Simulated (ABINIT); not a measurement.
HgTe:

```
CELL_PARAMETERS angstrom
4.65544 0.00000 0.00000
-2.32772 4.03173 0.00000
0.00000 0.00000 10.42319
ATOMIC_POSITIONS crystal
Hg 0.68386 0.00000 0.33333
Hg 0.00000 0.68386 0.66667
Hg 0.31614 0.31614 0.00000
Te 0.51443 0.00000 0.83333
Te 0.00000 0.51443 0.16667
Te 0.48557 0.48557 0.50000
```

Measurements of this composition are mostly on another form, of space group No. 216.

```yaml
Program: ABINIT 10.8.3 (patched build)
Task: relaxation of cell and atoms
Functional: LDA
Potentials_or_basis: JTH PAW LDA v2.0
Cutoff: 517 eV
k_mesh: 5 × 5 × 2
Occupations: fermi-dirac, width 0.05 eV
Spin: no spin polarisation
```

At the start: pressure -3.0 GPa; volume 32.61 Å³/atom.

**Question.** How do energy, volume and symmetry change on relaxing?

**Answer.** Over 9 steps the energy falls by 45.7 meV/atom and the volume is 28.59 Å³/atom (-12.3 %); space group P3_121 (No. 152, to 0.05 Å).

The path:
| step | energy change (eV) | largest force (eV/Å) | pressure (GPa) | volume (Å³) |
| --- | --- | --- | --- | --- |
| 1 | 0.0000 | 0.0540 | -2.96 | 195.64 |
| 2 | -0.0309 | 0.0319 | -2.61 | 193.87 |
| 3 | -0.1678 | 0.3841 | 0.36 | 179.23 |
| 4 | -0.2040 | 0.2977 | 0.53 | 176.02 |
| 5 | -0.2657 | 0.0591 | 0.63 | 169.62 |
| 6 | -0.2731 | 0.0277 | 0.02 | 171.00 |
| 7 | -0.2739 | 0.0294 | -0.07 | 171.31 |
| 8 | -0.2744 | 0.0136 | -0.05 | 171.54 |
| 9 | -0.2745 | 0.0008 | 0.01 | 171.56 |

Final structure:
```
Hg Te
1.0
     4.43424    0.00000    0.00000
    -2.21712    3.84017    0.00000
     0.00000    0.00000   10.07492
Hg Te
3 3
Direct
  0.64507 0.00000 0.33333
  0.00000 0.64507 0.66667
  0.35493 0.35493 0.00000
  0.55379 0.00000 0.83333
  0.00000 0.55379 0.16667
  0.44621 0.44621 0.50000
```

Cost: the LDA cell relaxation behind this (6 atoms in its input) took 12 min on one thread of Intel Xeon 6975P-C (Granite Rapids). Launch command: `abinit run.abi > log 2>&1`. The host was shared with other jobs.
